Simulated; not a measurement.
# Structures of Cr₂C: which is lowest?

Plane-wave DFT with scalar-relativistic PAW potentials, cutoff 420 eV, Γ-centred meshes chosen by cell and gap, Gaussian smearing with energies taken to zero width. Every cell was relaxed (cell and atoms) in a run of its own, within the symmetry of its start. Functional: PBE.

Relaxed structures (starts from databases or built by putting these elements on another compound's sites):
A. P-3m1, 3 atoms in the computed cell, a = 2.827 Å, c = 4.258 Å; sites (symmetry × multiplicity) Cr 3m. × 2, C -3m. × 1; start: database
B. I4/mmm, 3 atoms in the computed cell, a = 2.543 Å, c = 8.655 Å; sites (symmetry × multiplicity) Cr 4mm × 4, C 4/mmm × 2; start: built
C. P4_2/mnm, 6 atoms in the computed cell, a = 4.640 Å, c = 2.823 Å; sites (symmetry × multiplicity) Cr m.2m × 4, C m.mm × 2; start: built

**Question.** Rank them by energy. Could pressure change the order?

**Answer.**
| structure | group | E − E(lowest) (meV/atom) | V (Å³/atom) | gap on mesh (eV) |
| --- | --- | --- | --- | --- |
| A | P-3m1 | 0.0 | 9.83 | 0.00 |
| C | P4_2/mnm | 57 | 10.13 | 0.00 |
| B | I4/mmm | 359 | 9.33 | 0.00 |

A is lowest, 57 meV/atom under C. B is denser by 0.50 Å³/atom, so pressure favours it: ΔE/ΔV, with ΔE in eV and 1 eV/Å³ = 160.2 GPa, gives about 114 GPa for equal enthalpy if both cells were rigid; at such pressures compression changes ΔV much, so this is a scale only. Other structures may lie lower than all of these, and vibrations aren't counted.

Spin polarisation was left out, and a magnetic state may lie lower.

Run times: 3 timed runs behind this (PBE cell relaxation; inputs of 3 to 6 atoms) took 71 s to 2.5 min of wall time each, on one thread of Arm Neoverse V1 or Arm Neoverse V2. Launch command: `dft run input.yaml --threads 1 --pin off --max-ram 2560MiB --backend cpu --events-out ev --progress --plain --runs-dir out`. The hosts were shared, so the times are rough. The program was a development build.
